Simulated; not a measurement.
Crystal: Zn2SeS.

```xyz
4
Lattice="1.9537 1.1280 6.3837 -1.9537 1.1280 6.3837 0.0000 -2.2560 6.3837" Properties=species:S:1:pos:R:3 pbc="T T T"
Se    0.0000    0.0000   11.9603
Zn    0.0000    0.0000    9.5061
Zn    0.0000    0.0000    0.0717
S     0.0000    0.0000    2.4006
```

The cell comes from a database or a generator and needn't be the stable form of this composition.

Program: an electronic-structure code. Alike in all runs: task projected density of states; potentials or basis built-in PAW; no spin polarisation; cell as given; k mesh 5 × 5 × 5; smearing fermi-dirac 0.05 eV. Hardware: 2 threads of Intel(R) Xeon(R) 6975P-C (Granite Rapids), on a shared host.

Problem. Order these runs on this cell by their wall time, lowest first.
A. level r2SCAN; cutoff (eV) 500
B. level PBE0; cutoff (eV) 420
C. level LDA; cutoff (eV) 420

Solution. C (5 s), A (10 s), B (57 s).

Caveats: odd divisions of the mesh miss points on the zone boundary, where band edges often lie, so the gap on the mesh can be too wide; the density of states is complete only up to the lowest level of the last band computed.
